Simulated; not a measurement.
Crystal: NiPt.

```xyz
2
Lattice="2.7099 0.0000 0.0000 0.0000 2.7099 0.0000 0.0000 0.0000 3.5783" Properties=species:S:1:pos:R:3 pbc="T T T"
Pt    0.0000    0.0000    0.0000
Ni    1.3550    1.3550    1.7892
```

The cell comes from a database or a generator and needn't be the stable form of this composition.

```yaml
Program: an electronic-structure code
Task: relaxation of cell and atoms
Functional: revPBE
Potentials_or_basis: all-electron LAPW, scalar-relativistic
Basis_error_allowed: 0.001 eV/atom
k_mesh: 7 × 7 × 6
Occupations: fermi-dirac, width 0.05 eV
Spin: collinear spin, ferromagnetic start
Starting_moments: "[0.0, 1.0] μB"
```

At the start: volume 13.14 Å³/atom.

Task: How do energy, volume and symmetry change on relaxing?

Result: Over 6 steps the energy falls by 14.0 meV/atom and the volume is 13.63 Å³/atom (+3.7 %); space group P4/mmm (No. 123, to 0.05 Å); moment 1.06 μB per cell.

Step by step:
| step | energy change (eV) | largest force (eV/Å) | volume (Å³) |
| --- | --- | --- | --- |
| 1 | 0.0000 | 0.0000 | 26.28 |
| 2 | -0.0257 | 0.0000 | 27.46 |
| 3 | -0.0275 | 0.0000 | 27.29 |
| 4 | -0.0279 | 0.0000 | 27.24 |
| 5 | -0.0279 | 0.0000 | 27.26 |
| 6 | -0.0279 | 0.0000 | 27.26 |

Final structure:
```
CELL_PARAMETERS angstrom
2.71949 0.00000 0.00000
0.00000 2.71949 0.00000
0.00000 0.00000 3.68615
ATOMIC_POSITIONS crystal
Pt 0.00000 0.00000 0.00000
Ni 0.50000 0.50000 0.50000
```

Caveat: the k mesh is thin for a metal, which can move the energy by tens of meV per atom.

Run time: the revPBE cell relaxation behind this (2 atoms in its input) took 85 s (wall time) on 2 threads of Arm Neoverse V2, with a peak memory of 0.53 GiB. Launch command: `dft run input.yaml --threads 2 --pin off --max-ram 6144MiB --backend cpu --events-out ev --progress --plain --runs-dir out`. The host was shared, so the time is rough. The program was a development build.
